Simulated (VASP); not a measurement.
The system is MgBr2.

```
Br Mg
1.0
     3.81000    0.00000    0.00000
    -1.90500    3.29956    0.00000
     0.00000    0.00000    6.26000
Br Mg
2 1
Direct
  0.66667 0.33333 0.75000
  0.33333 0.66667 0.25000
  0.00000 0.00000 0.00000
```

```yaml
Program: VASP 6.6.1
Task: single point
Functional: PBEsol
Potentials_or_basis: VASP PAW PBE potentials, release 64 (Br, Mg)
Cutoff: 900 eV
k_mesh: 8 × 8 × 5
Occupations: gaussian, width 0.02 eV
Spin: no spin polarisation
```

On this cell: pressure -1.0 GPa; largest force 0.411 eV/Å; band gap on the k mesh 4.11 eV, direct.

The same run follows on a disturbed copy (grid = ENCUT=900 k=8x8x5 ISMEAR=0 SIGMA=0.02 PREC=Accurate EDIFF=1e-08 LREAL=False ADDGRID=False LASPH=True; atoms moved at random, drawn with an rms of 0.1 Å):

```
Br Mg
1.0
     3.81000    0.00000    0.00000
    -1.90500    3.29956    0.00000
     0.00000    0.00000    6.26000
Br Mg
2 1
Direct
  0.68951 0.35413 0.74862
  0.33640 0.67020 0.25764
  0.99810 0.00352 0.00971
```

Problem. What does the disturbed cell give?

Solution. The energy moves by +12.6 meV/atom; pressure -1.5 GPa; largest force 0.697 eV/Å; band gap on the k mesh 3.95 eV, direct.

Forces in eV/Å, atoms in the order of the input:
```
Br  -0.067 -0.077  0.690
Br  -0.010  0.020 -0.439
Mg   0.077  0.057 -0.251
```

Stress tensor (GPa, compression positive):
```
-0.95  0.05  0.14
 0.05 -1.02  0.25
 0.14  0.25 -2.42
```

Caveats: the PAW data sets were made with another functional, which shifts forces and pressure a little; an odd mesh through Γ misses points on the zone boundary, where band edges often lie; the cell's inner coordinates are idealised or old, which leaves forces on the atoms; this functional lacks dispersion, which binds the layers, so the pressure and a relaxed spacing across them are unreliable (some runs).

Run times: of two timed runs behind this (PBEsol single point; inputs of 3 atoms), the shorter took 42 s of wall time and the longer 2.5 min, on one MPI rank of Intel Xeon 6975P-C (Granite Rapids). Launch command: `mpirun -np 1 vasp_std > vasp.out`. The hosts were shared with other jobs, which can slow a run.
